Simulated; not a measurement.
**ZrO$_{2}$: energy along a strain**

ZrO$_{2}$, P4_2/nmc, a = 3.601 Å, c = 5.228 Å. This isn't the usual stable structure of the compound. The program: r2SCAN, PAW, 500 eV, Γ-centred 6×6×6 mesh on 6 atoms, Gaussian smearing 0.05 eV; no spin polarisation. Cell vectors (Å): 3.601 0.000 0.000; 0.000 3.601 0.000; 0.000 0.000 5.228. The cell is strained by x per cent times the pattern (0 0 0 0 0 1) in the order xx yy zz yz xz xy (engineering shears), with fractional coordinates held. y is the free energy over the start, V0 = 11.302 Å³/atom. Symmetry makes y even in x.

| x (%) | y (meV/atom) |
| --- | --- |
| -4.00 | 9.66 |
| -2.00 | 2.41 |
| 0.00 | 0.00 |
| 0.50 | 0.15 |
| 1.00 | 0.60 |
| 1.50 | 1.36 |
| 2.50 | 3.77 |
| 3.00 | 5.43 |
| 3.50 | ? |

Q: Fit y = c2 x² + c4 x⁴ to the other rows, get the stiffness along the pattern, and predict the missing energy.

A: Least squares on the rows shown. y = 0.6028 x² + 6.264×10⁻⁵ x⁴. The clamped-ion stiffness p·C·p = 2 × 6.028 eV × 160.2 / 11.302 Å³ = 171 GPa, which is C66 in these axes. At x = 3.50 the fit asked for gives 7.39 meV/atom. The run gave 7.39 meV/atom, the same to the digits shown.

Run times: 9 of the runs behind this (r2SCAN single point; inputs of 6 atoms) took 27 to 36 s of wall time each (median 30 s), on one thread of Intel Xeon at 2.5 GHz (Skylake/Cascade Lake). The hosts were shared, and the program was a development build.
